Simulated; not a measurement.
## YN: single point with PBE

YN:

```
CELL_PARAMETERS angstrom
0.00000 2.64799 2.64799
2.64799 0.00000 2.64799
2.64799 2.64799 0.00000
ATOMIC_POSITIONS crystal
Y 0.00642 0.00506 0.99128
N 0.24980 0.25793 0.24602
```

The cell comes from a database or a generator and needn't be the stable form of this composition.

The cell isn't the ideal one: atoms moved at random, drawn with an rms of 0.05 Å.

* Program: an electronic-structure code
* Task: single point
* Functional: PBE
* Potentials or basis: built-in PAW
* Cutoff: 420 eV (not typed: the program's choice for these potentials)
* k mesh: 9 × 9 × 9
* Occupations: fermi-dirac, width 0.05 eV
* Spin: no spin polarisation

```json
{
  "Pressure": "-1.1 GPa",
  "Largest force": "0.176 eV/Å",
  "Band gap on the k mesh": "2.09 eV, indirect (least direct gap 2.31 eV)"
}
```

Forces on the atoms (eV/Å):
```
Y    0.156 -0.034 -0.075
N   -0.156  0.034  0.075
```

Stress tensor (GPa, compression positive):
```
-1.07  0.24  0.11
 0.24 -1.05 -0.50
 0.11 -0.50 -1.05
```

Levels at points of the mesh, in eV from the valence-band top:
```tsv
k point	band 4	band 5	band 6	band 7	band 8	band 9	band 10	band 11	band 12
(0.00, 0.00, 0.00)	-20.15	-11.75	-1.46	-1.45	-1.42	2.09	5.47	5.47	8.43
```

Run time: 21 s on 2 threads of AMD EPYC (Zen 3), on a shared host, peak memory 0.51 GiB.

Caveat: odd divisions of the mesh miss points on the zone boundary, where band edges often lie, so the gap on the mesh can be too wide. A k mesh can miss the band edges.
